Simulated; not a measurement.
NiO2: the effect of functional

The system is NiO2.

```
Ni O
1.0
     2.74165    0.00000    0.00000
    -1.37082    2.37434    0.00000
     0.00000    0.00000    4.52400
Ni O
1 2
Direct
  0.00000 0.00000 0.50000
  0.33333 0.66667 0.29396
  0.66667 0.33333 0.70604
```

The cell comes from a database or a generator and needn't be the stable form of this composition.

The cell isn't the ideal one: volume scaled by 0.94.

Alike in all runs:

* Program: an electronic-structure code
* Task: single point
* Potentials or basis: all-electron LAPW, scalar-relativistic
* Basis error allowed: 0.002 eV/atom
* k mesh: 11 × 11 × 6
* Occupations: fermi-dirac, width 0.05 eV
* Spin: collinear spin, ferromagnetic start
* Starting moments: [1.0, 0.0, 0.0] μB

```tsv
functional	cutoff	gap on the mesh (eV)	pressure (GPa)	largest force (eV/Å)
LDA	459 eV (chosen from the basis error)	0.89	1.5	0.01
PBEsol	460 eV (chosen from the basis error)	?	?	?
r2SCAN	460 eV (chosen from the basis error)	1.47	8.3	0.49
```

Problem. What does the run with functional PBEsol give?

Solution. gap on the mesh 0.97 eV; pressure 8.6 GPa; largest force 0.41 eV/Å.

Caveats: an odd mesh through Γ misses points on the zone boundary, where band edges often lie; the starting moments weren't kept.

Runs at the PBE level aren't shown here.

Wall-clock times with 3 atoms in the input: PBEsol single point, 29 s; LDA single point, 31 s; r2SCAN single point, 44 s. They ran on 4 threads of Intel Xeon at 2.7 GHz. Launch command: `dft run input.yaml --threads 4 --pin off --max-ram 12288MiB --backend cpu --events-out ev --progress --plain --runs-dir out`. This isn't a like-for-like benchmark. The hosts were shared, and the program was a development build.
